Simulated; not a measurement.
## Straining BaHg

The calculation used DFT r2SCAN, scalar-relativistic, plane waves, PAW. (500 eV cutoff, 10×10×10 k-mesh, Gaussian smearing of 0.10 eV, no spin polarisation)

The relaxed crystal:

```xyz
2
Lattice="4.1652 0.0000 0.0000 0.0000 4.1652 0.0000 0.0000 0.0000 4.1652" Properties=species:S:1:pos:R:3 pbc="T T T"
Ba    0.0000    0.0000    0.0000
Hg    2.0826    2.0826    2.0826
```

Deformation: shear that moves c along a by the strain times its height over the a-b plane, the cell held and the atoms relaxed, all within the symmetry that the strain leaves. Energies are extrapolated to zero smearing. Stress is positive in compression, on the Cartesian axes of the cell above.

Spin–orbit coupling is left out, which can shift energies with elements as heavy as these.

| strain (%) | ΔE (meV/atom) | a (Å) | b (Å) | c (Å) | σxx (GPa) | σyy (GPa) | σzz (GPa) | σyz (GPa) | σxz (GPa) | σxy (GPa) |
| --- | --- | --- | --- | --- | --- | --- | --- | --- | --- | --- |
| +0.0 | 0.0 | 4.165 | 4.165 | 4.165 | 0.00 | 0.00 | 0.00 | 0.00 | 0.00 | 0.00 |
| +2.0 | 0.8 | 4.165 | 4.165 | 4.166 | 0.00 | 0.01 | 0.01 | 0.00 | -0.33 | 0.00 |
| +4.0 | ? | 4.165 | 4.165 | 4.168 | ? | ? | ? | ? | ? | ? |
| +6.0 | ? | 4.165 | 4.165 | 4.173 | ? | ? | ? | ? | ? | ? |
| +8.0 | 11.6 | 4.165 | 4.165 | 4.178 | 0.07 | 0.22 | 0.18 | 0.00 | -1.27 | 0.00 |
| +12.0 | 25.7 | 4.165 | 4.165 | 4.195 | 0.16 | 0.48 | 0.40 | 0.00 | -1.86 | 0.00 |

(1) Fill in the row at +4.0 %.

(2) Fill in the row at +6.0 %.

Results:

(1) ΔE 3.0 meV/atom; σxx 0.02 GPa; σyy 0.06 GPa; σzz 0.04 GPa; σyz 0.00 GPa; σxz -0.65 GPa; σxy 0.00 GPa.

(2) ΔE 6.6 meV/atom; σxx 0.04 GPa; σyy 0.13 GPa; σzz 0.10 GPa; σyz 0.00 GPa; σxz -0.96 GPa; σxy 0.00 GPa.

Time and hardware: 6 of the runs behind this (r2SCAN single point; inputs of 2 atoms) took 12 to 74 s of wall time each (median 73 s), on one thread (processor not recorded). The program was a development build.
